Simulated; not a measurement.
From three elastic constants to directional properties of BePd

Level of theory: DFT PBEsol, scalar-relativistic, plane waves, PAW. Settings: 420 eV plane-wave cutoff, Γ-centred 14×14×14 mesh, Fermi-Dirac smearing of 0.15 eV. No spin polarisation.

The cell, relaxed at this level:
```cif
data_structure
_symmetry_space_group_name_H-M 'Pm-3m'
_symmetry_Int_Tables_number 221
_cell_length_a 2.7986
_cell_length_b 2.7986
_cell_length_c 2.7986
_cell_angle_alpha 90.000
_cell_angle_beta 90.000
_cell_angle_gamma 90.000
_cell_volume 21.92
loop_
_atom_site_label
_atom_site_type_symbol
_atom_site_symmetry_multiplicity
_atom_site_Wyckoff_symbol
_atom_site_fract_x
_atom_site_fract_y
_atom_site_fract_z
_atom_site_occupancy
Be1 Be 1 a 0.00000 0.00000 0.00000 1
Pd1 Pd 1 b 0.50000 0.50000 0.50000 1
```

In a metal, frequencies and elastic constants depend on the k mesh and the smearing, soft modes and shear constants most.

With ions relaxed, on the cubic axes: C11 = 246.7, C12 = 162.4, C44 = 88.4 GPa. The density is 8.745 g/cm³.

Q: Is the crystal stable against strain, and how anisotropic is it?

A: Born's conditions hold: C11 + 2C12 = 571.6, C11 − C12 = 84.3 and C44 = 88.4 GPa are all positive. B = (C11 + 2C12)/3 = 190.5 GPa. The two shear moduli are C44 and C′ = (C11 − C12)/2 = 42.1 GPa, so Zener's ratio is A = C44/C′ = 2.10: the tetragonal shear C′ is the soft one, as in many fcc and bcc metals and zincblende crystals. The Cauchy pressure C12 − C44 is 74.0 GPa; it would vanish for pair forces between atoms on inversion centres at zero pressure, and a positive value is usual with metallic or many-body binding.

Q: Give the sound speeds along the three symmetry directions.

A: The Christoffel equation gives ρv² for each branch:
```csv
direction,branch,ρv²,GPa,v (m/s)
[100],L,C11,246.7,5311
[100],T (×2),C44,88.4,3180
[110],L,(C11 + C12 + 2C44)/2,293.0,5788
[110],"T, u ∥ [001]",C44,88.4,3180
[110],"T, u ∥ [1-10]",(C11 − C12)/2,42.1,2195
[111],L,(C11 + 2C12 + 4C44)/3,308.4,5939
[111],T (×2),(C11 − C12 + C44)/3,57.6,2566
```

Q: How does Young's modulus depend on direction?

A: Inverting gives S11 = 8.495, S12 = -3.373, S44 = 11.308 TPa⁻¹. Along a unit vector (l, m, n), 1/E = S11 − 2(S11 − S12 − S44/2)(l²m² + m²n² + n²l²), where the last bracket is 0, 1/4 and 1/3 for [100], [110] and [111]: E = 118, 186 and 230 GPa. With A > 1 the body diagonal is stiffest. For a film on (001), the biaxial modulus is C11 + C12 − 2C12²/C11 = 195 GPa and the normal strain is −2C12/C11 = -1.32 times the in-plane one.

Wall time of the runs: PBEsol phonon run, 24 s on one thread of Arm Neoverse V1; PBEsol elastic-constant run (2 atoms), 43 s on one thread of Arm Neoverse V2. Launch command: `dft run input.yaml --threads 1 --pin off --max-ram 3072MiB --backend cpu --events-out ev --progress --plain --runs-dir out`. The times give a sense of scale, and aren't a controlled comparison. The hosts were shared, so the times are rough. The program was a development build.
